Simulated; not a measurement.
Runs of the program on Ga. The structure is tetragonal, space group I4/mmm (No. 139). The conventional cell has a = 2.769 Å, b = 2.769 Å, c = 4.622 Å, α = 90.00°, β = 90.00°, γ = 90.00°. Ga (site symmetry 4/mmm) has 12 Ga at 2.77 to 3.03 Å as nearest neighbours. This isn't the form of Ga at room conditions, which is orthorhombic.

| task | level | potentials or basis | spin | fixed moment (μB) | cell | k mesh | cutoff (eV) | smearing | moments locked | sphere radius (all atoms) | scf convergence dr2 threshold | scf mixing preconditioner | basis error allowed | other keys | gap on the mesh (eV) | pressure (GPa) |
| --- | --- | --- | --- | --- | --- | --- | --- | --- | --- | --- | --- | --- | --- | --- | --- | --- |
| elastic constants | r2SCAN+D3(BJ) | all-electron LAPW, scalar-relativistic | off | - | as given | 10 × 10 × 10 | 410 | methfessel-paxton 0.05 eV | - | 1.108 Å | - | - | 0.001 eV/atom | hamiltonian.pseudopotentials.lapw.muffin_tin_radii = 1.108 | none | (a) |
| elastic constants | RPBE+D4 | all-electron PAW datasets made for the crystal | off | - | as given | 10 × 10 × 10 | 260 | methfessel-paxton 0.01 eV | - | - | 1e-11 | - | - | scf.convergence.dr2_threshold = 1e-11 | none | -2.0 |
| electric field gradients | r2SCAN | all-electron PAW datasets made for the crystal | off | - | as given | 20 × 20 × 20 | 240 | cold 0.1 eV | - | - | - | resta | - | kpoints.mp_grid.grid = 20 × 20 × 20; scf.mixing.preconditioner = resta | none | 0.7 |
| relaxation of cell and atoms | revPBE+D3(BJ)+ATM | all-electron LAPW, scalar-relativistic | collinear, ferromagnetic start | 1.0 | relaxed | 13 × 13 × 13 | - | fermi-dirac 0.025 eV | - | - | - | - | 0.001 eV/atom | - | - | 0.0 |

Q: Fill in the values left out.

A: (a) -0.7.

Caveats: the k mesh is thin for a metal, which can move the energy by tens of meV per atom (some runs); the elastic tensor has a negative eigenvalue, so either the cell is unstable as it stands or the mesh is too thin (some runs); pairwise dispersion overbinds metals, which lowers pressure and volume (some runs); the dispersion damping was fitted for another functional or another form of the correction (some runs); the datasets are made anew for each crystal, so energies of different cells compare to about 1 meV per atom (some runs); the total moment is fixed, so each spin has its own Fermi level (some runs).

A k mesh can miss the band edges, and the runs leave out spin-orbit coupling on Ga.

A gap of «none» marks a metal or a gap under the smearing width.

The runs don't all hold the same shells in valence.

Runs at the PBE level aren't shown here.

Run times: 4 timed runs behind this needed 44 s to 2 min of wall time each, on one thread of various Arm Neoverse and Intel Xeon processors. Of these: RPBE+D4 elastic-constant run, 44 s; r2SCAN+D3(BJ) elastic-constant run, 2 min. Launch command: `dft run input.yaml --threads 1 --pin off --max-ram 2560MiB --backend cpu --events-out ev --progress --plain --runs-dir out`. Each time covers all that its run computed. The hosts were shared, and the program was a development build.
